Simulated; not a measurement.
# AlN with Ti replacing Al — gradients and hyperfine constants around a point defect

Defect: Ti replacing Al, neutral cell, 48 atoms; a supercell of AlN (wurtzite type, P6_3mc) built from an entry of the Crystallography Open Database (COD), with the ions relaxed around the defect (PBE).

```yaml
crystal:
  lattice:
    - [9.33900, 0.00000, 0.00000]
    - [-3.11300, 5.39187, 0.00000]
    - [0.00000, 0.00000, 9.96200]
  atoms:
    - { symbol: Ti, position: [0.10913, 0.33765, 0.98865] }
    - { symbol: Al, position: [0.11104, 0.33350, 0.50036] }
    - { symbol: Al, position: [0.11237, 0.83534, 0.00157] }
    - { symbol: Al, position: [0.11066, 0.83333, 0.49893] }
    - { symbol: Al, position: [0.44435, 0.33009, 0.00057] }
    - { symbol: Al, position: [0.44481, 0.33357, 0.49919] }
    - { symbol: Al, position: [0.44949, 0.83927, 0.00059] }
    - { symbol: Al, position: [0.44554, 0.83435, 0.49960] }
    - { symbol: Al, position: [0.77675, 0.33277, 0.00063] }
    - { symbol: Al, position: [0.77759, 0.33378, 0.49938] }
    - { symbol: Al, position: [0.77384, 0.82527, 0.00073] }
    - { symbol: Al, position: [0.77723, 0.83171, 0.49940] }
    - { symbol: Al, position: [0.22199, 0.16931, 0.25009] }
    - { symbol: Al, position: [0.22386, 0.16428, 0.74739] }
    - { symbol: Al, position: [0.22227, 0.66814, 0.25130] }
    - { symbol: Al, position: [0.22417, 0.67134, 0.74720] }
    - { symbol: Al, position: [0.55542, 0.16721, 0.25019] }
    - { symbol: Al, position: [0.55621, 0.16761, 0.74975] }
    - { symbol: Al, position: [0.55515, 0.66661, 0.24996] }
    - { symbol: Al, position: [0.55516, 0.66522, 0.74989] }
    - { symbol: Al, position: [0.88884, 0.16774, 0.25078] }
    - { symbol: Al, position: [0.88500, 0.16288, 0.74704] }
    - { symbol: Al, position: [0.88906, 0.66689, 0.24987] }
    - { symbol: Al, position: [0.88915, 0.66602, 0.74970] }
    - { symbol: N, position: [0.11069, 0.33603, 0.19575] }
    - { symbol: N, position: [0.11077, 0.33304, 0.69452] }
    - { symbol: N, position: [0.11154, 0.83535, 0.19183] }
    - { symbol: N, position: [0.11003, 0.83201, 0.68895] }
    - { symbol: N, position: [0.44416, 0.33331, 0.19124] }
    - { symbol: N, position: [0.44543, 0.33357, 0.68942] }
    - { symbol: N, position: [0.44478, 0.83438, 0.19127] }
    - { symbol: N, position: [0.44620, 0.83460, 0.69019] }
    - { symbol: N, position: [0.77744, 0.33345, 0.19113] }
    - { symbol: N, position: [0.77757, 0.33405, 0.68972] }
    - { symbol: N, position: [0.77753, 0.83318, 0.19131] }
    - { symbol: N, position: [0.77691, 0.83013, 0.68996] }
    - { symbol: N, position: [0.22231, 0.16706, 0.44199] }
    - { symbol: N, position: [0.22749, 0.15814, 0.93646] }
    - { symbol: N, position: [0.22291, 0.66756, 0.44250] }
    - { symbol: N, position: [0.23120, 0.68546, 0.93784] }
    - { symbol: N, position: [0.55576, 0.16701, 0.44050] }
    - { symbol: N, position: [0.55797, 0.16997, 0.94037] }
    - { symbol: N, position: [0.55544, 0.66658, 0.44039] }
    - { symbol: N, position: [0.55307, 0.66196, 0.94094] }
    - { symbol: N, position: [0.88839, 0.16586, 0.44242] }
    - { symbol: N, position: [0.87426, 0.15119, 0.93714] }
    - { symbol: N, position: [0.88879, 0.66640, 0.44017] }
    - { symbol: N, position: [0.89025, 0.66584, 0.94123] }
```

Atom numbers follow the list; atoms alike are taken as one site, whose name carries the number of the first.

The defect sits at fractional position (0.1091, 0.3377, 0.9887).

The numbers come from a DFT calculation (PBE, plane waves and PAW, scalar-relativistic, collinear spin, 420 eV cutoff, Γ-centred 3×4×2 k-points, Fermi–Dirac smearing 0.01 eV). Start moments as typed (μB): 1 on each Ti, none on the rest.

C_Q = eQV_zz/h, which is 24.18 MHz for Q = 1 b and V_zz = 10²¹ V/m²; η = (V_xx − V_yy)/V_zz.

Moments used: Q(47Ti) = 302.0 mb; Q(14N) = 20.44 mb; Q(27Al) = 146.6 mb.

A_iso = (2μ₀/3) g_e μB g_N μN ρ_s(0)/(2S h), the Fermi-contact part, from the all-electron spin density at the nucleus; none is given for heavy atoms that carry spin.

The last gradient column comes from a run on the pure host: its own cell of 4 atoms at the same lattice, PBE, 12×12×7 k-points, ions relaxed with PBE. Small differences can come from the two k-meshes. Its pressure is 4 GPa.

Task: List the sites by distance from the defect with their parameters.

Result: The cell carries 1 unpaired electron (S = 1/2).

```csv
site,atoms alike,distance (Å),to the next image (Å),V_zz (10²¹ V/m²),η,C_Q (MHz),V_zz (η) in the pure host,m (μB),A_iso (MHz)
Ti,1,0.00,6.23,-4.31,0.67,-31.5,Al 0.48 (0.00),0.56,21.4 (47Ti)
N40,1,1.94,4.76,-1.85,0.26,-0.916,-0.017 (0.00),-0.01,-1.8 (14N)
N46,1,1.97,6.39,-1.56,0.39,-0.770,-0.017 (0.00),0.00,-2.1 (14N)
N38,1,1.99,4.68,-1.18,0.61,-0.583,-0.017 (0.00),0.00,-2.1 (14N)
N25,1,2.06,6.54,0.71,0.53,0.349,-0.017 (0.00),0.00,-3.2 (14N)
N26,1,2.93,6.85,0.62,0.25,0.309,-0.017 (0.00),0.00,0.2 (14N)
Al16,1,3.00,5.35,0.99,0.45,3.50,0.48 (0.00),0.00,2.2 (27Al)
Al6,1,5.80,5.98,0.45,0.08,1.61,0.48 (0.00),0.00,0.4 (27Al)
N41,1,6.53,6.54,-0.10,0.29,-0.050,-0.017 (0.00),0.00,0.2 (14N)
```

The nearest sites are listed, then the nearest (where missing) and the farthest of each element: 9 of 48 sites, with |V_zz| up to 1.14 on the others.

Against the pure host, among the host's own atoms, the gradient tensor moves most on N40 at 1.94 Å, by 1.86 along its most changed direction (V_zz from -0.017 to -1.85); on N41, the farthest listed (6.53 Å), it moves by 0.08.

The impurity has 4 N at 1.94–2.06 Å; also 1 N at 2.93 Å.

The defect repeats with the cell of 48 atoms, so it feels its images. Al6 and N41 lie about as near to a second image as to the first, so V_zz and η there (zeros too) aren't those beside a lone defect. The shape of the repeated cell lowers the symmetry of the defect's site from 3m to 1, so η and the spread among like neighbours partly reflect the cell. The gap on the mesh is only 0.22 eV, so the electronic state itself may be unsound. With a gap of 0.2 eV on this mesh, small gradients can still move by 0.1 × 10²¹ V/m² or more as the k-mesh gets denser. The cell keeps the host's lattice, and with the defect in it the PBE pressure is 6 GPa. Semilocal functionals spread defect spins too far and underestimate core polarisation. Measured constants also hold orbital terms, which on transition-metal ions can be as large as the contact part and opposite in sign.

The relaxation (7 steps) took 5.8 min of wall time (22 min of CPU time) and 3.1 GiB at its peak, on 4 threads of Intel Xeon 6975P-C (Granite Rapids) (x86_64; 16 cores open to the job, memory cap 8.0 GiB, no GPU), a shared host with a load of 0.4 a core.
